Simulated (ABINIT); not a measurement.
Input of an ABINIT 10.8.3 (patched build) run:

run.abi

```
# Pseudopotentials
pp_dirpath "./"
pseudos "72_Hf_12_2.3_3.0_pbe_n_v1.0.psp8, 16_S_6_1.8_1.9_pbe_n_v1.0.psp8"

# Structure
acell 3*1.0 Angstrom
rprim
     3.6396641800     0.0000000000     0.0000000000
    -1.8198320900     3.1520416411     0.0000000000
     0.0000000000     0.0000000000     6.0555624700
ntypat 2
znucl 72 16
natom 3
typat 1 2 2
xred
     0.0000000000     0.0000000000     0.0000000000
     0.3333333333     0.6666666667     0.2360479500
     0.6666666667     0.3333333333     0.7639520500

# Plane-wave basis
ecut 18.0

# k points
kptopt 1
ngkpt 6 6 4
nshiftk 1
shiftk 0.0 0.0 0.0

# Exchange and correlation
ixc -428

# Bands and occupations
nband 14
occopt 1

# SCF cycle
nstep 60
diemac 6.0
toldfe 1.0e-7

# Output
iomode 3
prtwf 0
prtden 0
prteig 0
prtebands 0
enunit 2
```

Potentials or basis: SPMS NC PBE v1.0.

Launch:

```sh
$ mpirun --bind-to none -np 8 abinit run.abi > log 2>&1
```

Task: What does it give for the band gap on the k mesh?

Result: 2.10 eV, indirect (least direct gap 2.94 eV).

Task: Estimate the pressure.

Result: 0.8 GPa.

Task: Predict the largest force.

Result: 0.040 eV/Å.

Forces on the atoms (eV/Å):
```
Hf   0.000  0.000  0.000
S    0.000  0.000  0.040
S    0.000  0.000 -0.040
```

Caveat: Libxc's HSE differs a little from that of other programs; the potentials were made for another functional, which shifts forces and pressure; spin-orbit coupling is left out, which moves the levels of the heavy elements; this functional lacks dispersion, which binds the layers, so the pressure and a relaxed spacing across them are unreliable.

**The experiment to reproduce.**

“Stress-Tuned Optical Transitions in Layered 1T-MX2 (M= Hf, Zr, Sn; X= S, Se) Crystals”, 2022, arxiv:2210.12074 quotes, for a bulk crystal of HfS2: band gap 1.96 eV (indirect).

A measured gap of HfS2 is 1.96 eV (indirect; quoted in “Stress-Tuned Optical Transitions in Layered 1T-MX2 (M= Hf, Zr, Sn; X= S, Se) Crystals”, 2022, arxiv:2210.12074); the calculated 2.10 eV misses it by +0.14 eV. Spin-orbit coupling on Hf is left out. The value is that of HSE06 on a finite k mesh, which can miss the band edges, without temperature or zero-point motion. The cell is a database's relaxed one, not the measured one, which moves gaps too.

Time and hardware: a run of the HSE06 single point behind this (3 atoms in its input) needed 44 min on 8 MPI ranks of Arm Neoverse V1. The host was shared with other jobs, which can slow a run.
